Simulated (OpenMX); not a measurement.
# Ba (Im-3m) in OpenMX: reference runs

How does Ba come out in PBE? The cell is run as given and disturbed.

Program: OpenMX 3.8.5. These are calculated values, not measurements. Logs are shortened: lines on timing, memory, paths and dates and some standing lists are left out, and cuts for length are marked.

## (1) The crystal as given

Symmetry: Im-3m, No. 229, cubic system. Conventional cell: a = 5.013 Å, b = 5.013 Å, c = 5.013 Å, α = 90.00°, β = 90.00°, γ = 90.00°. Ba (site symmetry m-3m) has 8 Ba at 4.34 Å as nearest neighbours.

## (2) Single point, PBE

Ba.dat reads:

```
System.CurrrentDirectory             ./
System.Name                          Ba
DATA.PATH                            ./DFT_DATA13
level.of.stdout                      1
level.of.fileout                     1
Species.Number                       1
<Definition.of.Atomic.Species
  Ba  Ba10.0-s3p2d2          Ba_PBE13
Definition.of.Atomic.Species>

Atoms.Number                         1
Atoms.SpeciesAndCoordinates.Unit     FRAC
<Atoms.SpeciesAndCoordinates
    1  Ba    0.0000000000    0.0000000000    0.0000000000   5.000  5.000
Atoms.SpeciesAndCoordinates>

Atoms.UnitVectors.Unit               Ang
<Atoms.UnitVectors
    -2.5065000000    2.5065000000    2.5065000000
     2.5065000000   -2.5065000000    2.5065000000
     2.5065000000    2.5065000000   -2.5065000000
Atoms.UnitVectors>

scf.XcType                           GGA-PBE
scf.SpinPolarization                 off
scf.ElectronicTemperature            580.226
scf.energycutoff                     260.0
scf.maxIter                          100
scf.EigenvalueSolver                 band
scf.Kgrid                            9 9 9
scf.Mixing.Type                      rmm-diisk
scf.Init.Mixing.Weight               0.05
scf.Min.Mixing.Weight                0.001
scf.Max.Mixing.Weight                0.3
scf.Mixing.History                   25
scf.Mixing.StartPulay                8
scf.criterion                        1.0e-8
scf.stress.tensor                    on
MD.Type                              nomd
```

Potentials or basis: OpenMX 2013 PBE set, Ba10.0-s3p2d2, grid cutoff 260 Ry.

The run is started by

```sh
> openmx Ba.dat -nt 1 > Ba.std
```

Ba.out:

```text
Required cutoff energy (Ryd) for 3D-grids = 260.0000
      Used cutoff energy (Ryd) for 3D-grids = 269.4466, 269.4466, 269.4466
  Num. of grids of a-, b-, and c-axes = 35, 35, 35

  Num.Grid1.    35
  Num.Grid2.    35
  Num.Grid3.    35

  Cell_Volume =    425.069188099766 (Bohr^3)
  GridVol     =      0.009914150160 (Bohr^3)
  Cell vectors (bohr) of the grid cell (gtv)
    gtv_a = -0.135331376868,  0.135331376868,  0.135331376868
    gtv_b =  0.135331376868, -0.135331376868,  0.135331376868
    gtv_c =  0.135331376868,  0.135331376868, -0.135331376868
    |gtv_a| =  0.234400820593
    |gtv_b| =  0.234400820593
    |gtv_c| =  0.234400820593

***********************************************************

***********************************************************
                  SCF history at MD= 1
***********************************************************

   SCF=   1  NormRD=  1.000000000000  Uele= -6.943346804702
   SCF=   2  NormRD=  0.094018015827  Uele= -6.941798650620
   SCF=   3  NormRD=  0.089487655114  Uele= -6.940508946665
   SCF=   4  NormRD=  0.063872885624  Uele= -6.933211892070
   SCF=   5  NormRD=  0.045633308927  Uele= -6.928245918002
   SCF=   6  NormRD=  0.032632709618  Uele= -6.924853301387
   SCF=   7  NormRD=  0.023357446526  Uele= -6.922527889563
   SCF=   8  NormRD=  0.016733807137  Uele= -6.920929480464
   SCF=   9  NormRD=  0.000490284390  Uele= -6.917258096181
   SCF=  10  NormRD=  0.000030344827  Uele= -6.917318121897
   SCF=  11  NormRD=  0.000001832321  Uele= -6.917349728764
   SCF=  12  NormRD=  0.000000100410  Uele= -6.917351167684
   SCF=  13  NormRD=  0.000000021092  Uele= -6.917351115549
   SCF=  14  NormRD=  0.000000002358  Uele= -6.917351098261
   SCF=  15  NormRD=  0.000000000038  Uele= -6.917351096253

***********************************************************
        Total energy (Hartree) at MD = 1
***********************************************************

  Uele.         -6.917351096253

  Ukin.          6.372819274024
  UH0.        -261.449430797473
  UH1.           0.000718479821
  Una.          -9.812025937132
  Unl.           1.599245993550
  Uxc0.         -2.745891758477
  Uxc1.         -2.745891758477
  Ucore.       241.809789078361
  Uhub.          0.000000000000
  Ucs.           0.000000000000
  Uzs.           0.000000000000
  Uzo.           0.000000000000
  Uef.           0.000000000000
  UvdW           0.000000000000
  Utot.        -26.970667425803

  Note:
[... 19 lines left out ...]
  (see also PRB 72, 045121(2005) for the energy contributions)

  Chemical potential (Hartree)      -0.164854647569

***********************************************************
           Eigenvalues (Hartree) of SCF KS-eq.
***********************************************************

   Chemical Potential (Hatree) =  -0.16485464756939
   Number of States            =   9.99999999999990
   Eigenvalues
              Up-spin           Down-spin

   kloop=0
   k1=  -0.44444 k2=  -0.44445 k3=  -0.44444

    1   -1.21972839588242  -1.21972839588242
    2   -0.68604482821911  -0.68604482821911
    3   -0.68604478345948  -0.68604478345948
    4   -0.68333014456791  -0.68333014456791
    5   -0.17826562084999  -0.17826562084999
    6   -0.17826558760181  -0.17826558760181
    7   -0.07466271811753  -0.07466271811753
    8   -0.02438899359161  -0.02438899359161
    9   -0.02438799498881  -0.02438799498881
   10    0.04552804517331   0.04552804517331
   11    0.04552930474634   0.04552930474634
   12    0.04672619330193   0.04672619330193
   [... 7 higher levels ...]

   kloop=1
   k1=  -0.44444 k2=  -0.44445 k3=  -0.33333

    1   -1.22006296318421  -1.22006296318421
    2   -0.68773803667723  -0.68773803667723
    3   -0.68473631694633  -0.68473631694633
    4   -0.68020898361058  -0.68020898361058
    5   -0.16964930107869  -0.16964930107869
    6   -0.16337890392354  -0.16337890392354
    7   -0.11560820731714  -0.11560820731714
    8   -0.06133169591373  -0.06133169591373
    9   -0.01897160962457  -0.01897160962457
   10    0.04273754475084   0.04273754475084
   11    0.05285446604095   0.05285446604095
   12    0.09385943287771   0.09385943287771
   [... 7 higher levels ...]

   [... 362 further k-points ...]

   kloop=364
   k1=   0.00000 k2=  -0.00000 k3=   0.00000

    1   -1.22244615504615  -1.22244615504615
    2   -0.67428852026017  -0.67428852026017
    3   -0.67428851236336  -0.67428851236336
    4   -0.67421562338898  -0.67421562338898
    5   -0.26550113957574  -0.26550113957574
    6   -0.09840337737997  -0.09840337737997
    7   -0.09785505175253  -0.09785505175253
    8   -0.09785504709617  -0.09785504709617
    9   -0.04681175628324  -0.04681175628324
   10   -0.04681175276675  -0.04681175276675
   11    0.41759991014012   0.41759991014012
   12    0.41760014146772   0.41760014146772
   [... 7 higher levels ...]

***********************************************************
                   Mulliken populations
***********************************************************

  Total spin moment (muB)   0.000000000

                    Up spin      Down spin     Sum           Diff
      1   Ba      5.000000000  5.000000000  10.000000000   0.000000000

 Sum of MulP: up   =     5.00000 down          =     5.00000
              total=    10.00000 ideal(neutral)=    10.00000

  Decomposed Mulliken populations

    1   Ba          Up spin      Down spin     Sum           Diff
            multiple
  s           0    1.003658325  1.003658325   2.007316649   0.000000000
   sum over m      1.003658325  1.003658325   2.007316649   0.000000000
  s           1    0.388700271  0.388700271   0.777400541   0.000000000
   sum over m      0.388700271  0.388700271   0.777400541   0.000000000
  s           2    0.000057728  0.000057728   0.000115456   0.000000000
   sum over m      0.000057728  0.000057728   0.000115456   0.000000000
   sum over m+mul  1.392416323  1.392416323   2.784832646   0.000000000
  px          0    1.002882152  1.002882152   2.005764305   0.000000000
  py          0    1.002882153  1.002882153   2.005764305   0.000000000
  pz          0    1.002882141  1.002882141   2.005764281   0.000000000
   sum over m      3.008646446  3.008646446   6.017292891   0.000000000
  px          1    0.045689636  0.045689636   0.091379272   0.000000000
  py          1    0.045689637  0.045689637   0.091379275   0.000000000
  pz          1    0.045689580  0.045689580   0.091379161   0.000000000
   sum over m      0.137068854  0.137068854   0.274137708   0.000000000
   sum over m+mul  3.145715299  3.145715299   6.291430599   0.000000000
  d3z^2-r^2   0    0.137330058  0.137330058   0.274660116   0.000000000
  dx^2-y^2    0    0.137330101  0.137330101   0.274660203   0.000000000
  dxy         0    0.064730803  0.064730803   0.129461607   0.000000000
  dxz         0    0.064730869  0.064730869   0.129461738   0.000000000
  dyz         0    0.064730883  0.064730883   0.129461767   0.000000000
   sum over m      0.468852716  0.468852716   0.937705431   0.000000000
  d3z^2-r^2   1    0.000155655  0.000155655   0.000311310   0.000000000
  dx^2-y^2    1    0.000155581  0.000155581   0.000311162   0.000000000
  dxy         1   -0.002431858 -0.002431858  -0.004863715   0.000000000
  dxz         1   -0.002431859 -0.002431859  -0.004863717   0.000000000
  dyz         1   -0.002431858 -0.002431858  -0.004863716   0.000000000
   sum over m     -0.006984338 -0.006984338  -0.013968676   0.000000000
   sum over m+mul  0.461868377  0.461868377   0.923736755   0.000000000

***********************************************************
       xyz-coordinates (Ang) and forces (Hartree/Bohr)
***********************************************************

<coordinates.forces
  1
    1    Ba     0.00000   0.00000   0.00000   0.000000000000 -0.000000000000  0.000000000000
coordinates.forces>

***********************************************************
       Fractional coordinates of the final structure
***********************************************************

     1     Ba     0.00000000000000   0.00000000000000   0.00000000000000
```

Ba.std:

```text
*******************************************************
 Welcome to OpenMX   Ver. 3.8.5
 Copyright (C), 2002-2014, T. Ozaki
 OpenMX comes with ABSOLUTELY NO WARRANTY.
 This is free software, and you are welcome to
 redistribute it under the constitution of the GNU-GPL.
*******************************************************
[... 203 lines left out ...]
  Uzs   =       0.000000000000
  Uzo   =       0.000000000000
  Uef   =       0.000000000000
  UvdW  =       0.000000000000
  Utot  =     -26.970667425803

*******************************************************
             MD or geometry opt. at MD = 1
*******************************************************

outputting data on grids to files...

The calculation was normally finished.
```

It took 79 s on 1 thread of Intel Xeon Platinum 8259CL at 2.50GHz (Skylake/Cascade Lake), shared host; peak memory 0.55 GiB.

Results:

```yaml
Free_energy: -733.9200 eV
Pressure: 0.2 GPa
Band_gap_on_the_k_mesh: none (metal or under the smearing width)
```

Levels at points of the mesh, in eV from the Fermi level:
```
           k point  band 2  band 3  band 4  band 5  band 6  band 7  band 8  band 9
(0.00, 0.00, 0.00)  -13.86  -13.86  -13.86   -2.74    1.81    1.82    1.82    3.21
```

Caveat: the basis of atomic orbitals isn't converged, which shifts pressures, moduli and gaps. Spin-orbit coupling is left out, which matters for the levels of Ba.

## (3) Single point, PBE (cell strained at random at fixed volume)

Ba.dat: that of step 2 with these lines changed.

```diff
@@ -4,3 +4,3 @@
 level.of.stdout                      1
-level.of.fileout                     1
+level.of.fileout                     0
 Species.Number                       1
@@ -13,3 +13,3 @@
 <Atoms.SpeciesAndCoordinates
-    1  Ba    0.0000000000    0.0000000000    0.0000000000   5.000  5.000
+    1  Ba   -0.0010750000    0.0047450000   -0.0114680000   5.000  5.000
 Atoms.SpeciesAndCoordinates>
@@ -18,5 +18,5 @@
 <Atoms.UnitVectors
-    -2.5065000000    2.5065000000    2.5065000000
-     2.5065000000   -2.5065000000    2.5065000000
-     2.5065000000    2.5065000000   -2.5065000000
+    -2.4717600000    2.4776470000    2.4485140000
+     2.5653110000   -2.5280200000    2.5924380000
+     2.4506570000    2.5069170000   -2.4988870000
 Atoms.UnitVectors>
```

Potentials or basis: OpenMX 2013 PBE set, Ba10.0-s3p2d2, grid cutoff 260 Ry.

The run is started by

```sh
> openmx Ba.dat -nt 1 > Ba.std
```

Run time: 57 s. Hardware: 1 thread of Intel Xeon Platinum 8259CL at 2.50GHz (Skylake/Cascade Lake), shared host; peak memory 0.55 GiB.

Results (log left out):

```yaml
Free_energy: -733.9160 eV
Pressure: 0.2 GPa
Band_gap_on_the_k_mesh: none (metal or under the smearing width)
```

Levels at points of the mesh, in eV from the Fermi level:
```csv
k point,band 3,band 4,band 5,band 6,band 7,band 8
"(0.00, 0.00, 0.00)",-13.86,-13.85,-2.74,1.69,1.74,2.00
```

Caveat: the basis of atomic orbitals isn't converged, which shifts pressures, moduli and gaps.
